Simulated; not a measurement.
Runs of the program on TaS2. Symmetry: P-3m1, No. 164, trigonal system. The conventional cell has a = 3.350 Å, b = 3.350 Å, c = 5.860 Å, α = 90.00°, β = 90.00°, γ = 120.00°. Ta (site symmetry -3m) is surrounded by 6 S at 2.43 Å. Around S (site symmetry 3m) lie 3 Ta at 2.43 Å.

```tsv
task	level	spin	cell	k mesh	smearing	atoms under strain	points for each segment of the path	gap on the mesh (eV)	pressure (GPa)	relaxed volume (Å³/atom)	largest force (eV/Å)
relaxation of cell and atoms	LDA	off	relaxed	9 × 9 × 5	fermi-dirac 0.05 eV	-	-	-	0.0	17.94	-
elastic constants	PBE	off	as given	7 × 7 × 4	fermi-dirac 0.05 eV	relaxed	-	none	(a)	-	-
relaxation of cell and atoms	PBE	off	relaxed	9 × 9 × 5	fermi-dirac 0.05 eV	-	-	none	0.0	22.23	-
single point	PBE	off	as given	9 × 9 × 5	gaussian 0.011 eV	-	-	none	9.1	-	1.25
band structure	PBE	SOC, no magnetisation	as given	7 × 7 × 4	fermi-dirac 0.05 eV	-	14	none	(b)	-	1.19
band structure	LDA	off	as given	9 × 9 × 5	fermi-dirac 0.05 eV	-	14	none	1.4	-	0.78
band structure	PBE	off	as given	9 × 9 × 5	fermi-dirac 0.05 eV	-	14	none	9.2	-	1.23
```

Alike in all rows: potentials or basis built-in PAW; cutoff (eV) 420.

Question: Fill in the values left out.

Answer: (a) 2.4; (b) 9.0.

Caveats: this functional lacks dispersion, which binds the layers, so the pressure and a relaxed spacing across them are unreliable (some runs); forces of over 1 eV/Å show positions far from the minimum, so gaps and moduli don't describe the material at rest (some runs); the plane-wave basis is chosen anew once the cell has moved, so the energies of steps on either side of that aren't comparable (some runs); the PAW data sets come from PBE, with cores solved anew for the run's functional, which leaves a small shift of forces and pressure (some runs); spin-orbit coupling is left out, which moves the levels of the heavy elements (some runs); elastic constants of metals need much finer meshes, so these are rough (some runs); the volume moved by over 15 % (some runs).

A k mesh can miss the band edges, and rows without SOC leave out spin-orbit coupling on Ta.

A gap of «none» marks a metal or a gap under the smearing width.

Wall-clock times with 3 atoms in the input: PBE single point, 1.4 s; PBE band structure, 2.4 s; LDA band structure, 2.4 s; LDA cell relaxation, 5.1 s; PBE cell relaxation, 15 s; PBE band structure with spin-orbit coupling, 19 s; PBE elastic-constant run, 43 s. They ran on 2 threads of AMD EPYC 7R43 (Zen 3) or Intel Xeon Platinum 8488C (Sapphire Rapids). Launch command: `dft run input.yaml --threads 2 --pin off --max-ram 5632MiB --backend cpu --events-out ev --progress --plain --runs-dir out`. This isn't a like-for-like benchmark. The hosts were shared, so the times are rough. The program was a development build.
